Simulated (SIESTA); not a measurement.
The system is MgTe.

```
Te Mg
1.0
     4.21429    0.00000    0.00000
    -2.10715    3.64969    0.00000
     0.00000    0.00000    6.86211
Te Mg
2 2
Direct
  0.66667 0.33333 0.75000
  0.33333 0.66667 0.25000
  0.00000 0.00000 0.00000
  0.00000 0.00000 0.50000
```

The cell comes from a database or a generator and needn't be the stable form of this composition.

Base run:

| Quantity | Value |
| --- | --- |
| Program | SIESTA 5.4.2 |
| Functional | LDA |
| Potentials or basis | PseudoDojo 0.4 standard (LDA files) |
| Basis | DZP (energy shift 0.003 Ry; two zetas on semicore shells) |
| Grid cutoff | 800 Ry |
| Energy shift | 0.003 Ry |
| k mesh | 7 × 7 × 4 |
| Occupations | fermi-dirac, width 0.05 eV |
| Spin | no spin polarisation |

Its results: band gap on the k mesh 0.94 eV, indirect (least direct gap 1.79 eV); pressure -1.3 GPa.

The run is repeated on the same cell with these changes: functional from LDA to PBEsol; potentials or basis from PseudoDojo 0.4 standard (LDA files) to PseudoDojo 0.4 standard (PBEsol files). What comes out?

Band gap on the k mesh 1.01 eV, indirect (least direct gap 1.90 eV); pressure 0.0 GPa.

Caveats: spin-orbit coupling is left out, which moves the levels of the heavy elements; the mesh misses the band edges, which the band path finds closer together; the basis of atomic orbitals isn't converged, which shifts pressures, moduli and gaps.

Wall time of the runs with 4 atoms in the input: LDA band structure, 38 s; PBEsol band structure, 39 s. They ran on one thread of Arm Neoverse V2. Launch command of the longer: `siesta < MgTe.fdf > MgTe.out 2>&1`. This isn't a like-for-like benchmark. The hosts were shared with other jobs.
